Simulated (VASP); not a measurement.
Input of a VASP 6.6.1 run:

File INCAR:

```
PREC = Accurate
ENCUT = 900
EDIFF = 1E-7
ISMEAR = 0
SIGMA = 0.02
LREAL = False
LASPH = True
NELM = 100
ALGO = Fast
ISIF = 2
LWAVE = False
LCHARG = True
GGA = PS
LELF = True
LVHAR = True
NBANDS = 26
```

Contents of KPOINTS:

```
Automatic mesh
0
Gamma
  12 12 6
```

POSCAR

```
GaAs
1.0
    3.9908800000      0.0000000000      0.0000000000
   -1.9954400000      3.4562000000      0.0000000000
    0.0000000000      0.0000000000      6.5797500000
Ga As
2 2
Direct
    0.3333300000      0.6666700000      0.0000100000
    0.6666700000      0.3333300000      0.5000100000
    0.3333300000      0.6666700000      0.3739900000
    0.6666700000      0.3333300000      0.8739900000
```

Potentials or basis: VASP PAW PBE potentials, release 64 (Ga_h, As).

Command:

```bash
$ cat potpaw_PBE.64/Ga_h/POTCAR potpaw_PBE.64/As/POTCAR > POTCAR
$ mpirun -np 1 vasp_std > vasp.out
```

Predict the band gap on the k mesh.

0.42 eV, direct.

Predict the pressure.

0.0 GPa.

Caveat: the PAW data sets were made with another functional, which shifts forces and pressure a little. A k mesh can miss the band edges.

Timing: the PBEsol single point behind this (4 atoms in its input) took 11 min on one MPI rank of AMD EPYC 9R45 (Zen 5). The host was shared with other jobs.
